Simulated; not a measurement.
Input for the program (plane-wave DFT), TiRh:

```yaml
crystal:
  lattice:
    - [2.988, 0.0, 0.0]
    - [0.0, 2.988, 0.0]
    - [0.0, 0.0, 3.35]
  atoms:
    - { symbol: Ti, position: [0.5, 0.5, 0.5] }
    - { symbol: Rh, position: [0.0, 0.0, 0.0] }
basis:
  ecutwfc: 420
kpoints:
  mp_grid: { grid: [6, 6, 4] }
hamiltonian:
  xc: pbe
scf:
  occupations: { method: cold, width: "0.01 Ry" }
output:
  forces: true
  stress: true
  eigenvalues: true
```

Command:

```bash
dft run input.yaml --threads 1 --pin off --max-ram 1331MiB --backend cpu --events-out ev --progress --plain --runs-dir out
```

Output, shortened (HF is the Harris–Foulkes energy, dr2 the density residual in eV):

```text
Pseudopotential: Ti, paw, valence charge 12, recommended cutoff 420 eV (normal)
Pseudopotential: Rh, paw, valence charge 17, recommended cutoff 420 eV (normal)
Crystal: 2 atoms, lattice volume = 29.909 Å³
Basis set: ecut = 420 eV, 575 PW (Γ), exchange–correlation on 40×40×48 points (8 copies of the dense FFT grid, shifted against one another)
Bands: 19, of which v1, the nominal top of the filled ones, is band 15 counted from 1 (14 counted from 0)
Symmetry: 16 space group operations
Space group: P4/mmm (ITA 123), of the structure as read, at distance tolerance 3.1e-5 Å
k-points: 30 of 144
Initial density: superposition of atomic densities, corrected by the library's trained network
SCF iter   1: HF=-8904.050215 eV  Δρ=8.02e-3  dr2=5.97e-3
SCF iter   2: HF=-8904.049999 eV  S|Δr|=    0.00e0  Δρ=3.92e-3  dr2=2.12e-3
SCF iter   3: HF=-8904.049704 eV  S|Δr|=    0.00e0  Δρ=3.37e-4  dr2=1.85e-5
SCF iter   4: HF=-8904.049715 eV  S|Δr|=    0.00e0  Δρ=1.78e-4  dr2=8.57e-6
SCF iter   5: F=-8904.049714 eV  HF=-8904.049714 eV  S|Δr|=    0.00e0  Δρ=2.70e-5  dr2=9.89e-8
SCF 1 converged in 5 iterations: F = -8904.049714 eV  dr2 = 9.89e-8
SCF converged after 5 iterations
Stability not checked: this state was not tested for a lower state beside it, because cold or Methfessel-Paxton smearing, or corrected tetrahedra, fill the levels in a way that the test cannot read (fill_not_monotonic; see scf.lower_state_search)
Free energy (F): -8904.049714 eV
E sigma→0 (E₀):  -8904.046146 eV
Entropy (-TS):   -0.010706 eV (-5.353 meV/atom)
Fermi energy:    18.512059 eV
--- Forces (eV/Å), atoms counted from 1 ---
  atom   1  Ti     0.00000000     0.00000000     0.00000000
  atom   2  Rh    -0.00000000     0.00000000     0.00000000
--- Stress (GPa, compression-positive) ---
       -0.266803       0.000000       0.000000
        0.000000      -0.266803       0.000000
        0.000000       0.000000       2.062091
  P = ⅓ Tr σ = 0.5095 GPa (5.095 kbar)
```

Settings here are deliberately varied, not converged.

Timing: of two timed runs behind this (PBE single point; inputs of 2 atoms), the shorter took 2.2 s of wall time and the longer 2.4 s, on one thread (processor not recorded). The program was a development build.
